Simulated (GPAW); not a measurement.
InAs in GPAW: the effect of functional

The system is InAs.

```
In As
1.0
     4.31140    0.00000    0.00000
    -2.15570    3.73378    0.00000
     0.00000    0.00000    7.08879
In As
2 2
Direct
  0.33333 0.66667 0.00059
  0.66667 0.33333 0.50059
  0.33333 0.66667 0.37491
  0.66667 0.33333 0.87491
```

Measurements of this composition are mostly on another form, of space group No. 216.

Alike in all runs:

| Property | Result |
| --- | --- |
| Program | GPAW 26.7.0 |
| Task | band structure |
| Potentials or basis | GPAW PAW data sets (gpaw-data 1.2.1) |
| Cutoff | 600 eV |
| Basis | pw |
| k mesh | 5 × 5 × 3 |
| Occupations | fermi-dirac, width 0.05 eV |
| Spin | no spin polarisation |

```tsv
functional	pressure (GPa)	largest force (eV/Å)
SCAN	?	?
TPSS	1.0	0.01
r2SCAN	-0.2	0.01
```

Q: What does the run with functional SCAN give?

A: Pressure -0.6 GPa; largest force 0.03 eV/Å.

Caveats: the PAW data sets were made with another functional, which shifts forces and pressure a little.

Wall times with 4 atoms in the input: SCAN band structure, 3.1 min; TPSS band structure, 3.3 min; r2SCAN band structure, 3.4 min. They ran on one thread of Intel Xeon 6975P-C (Granite Rapids). This isn't a like-for-like benchmark. The hosts were shared, so the times are rough.
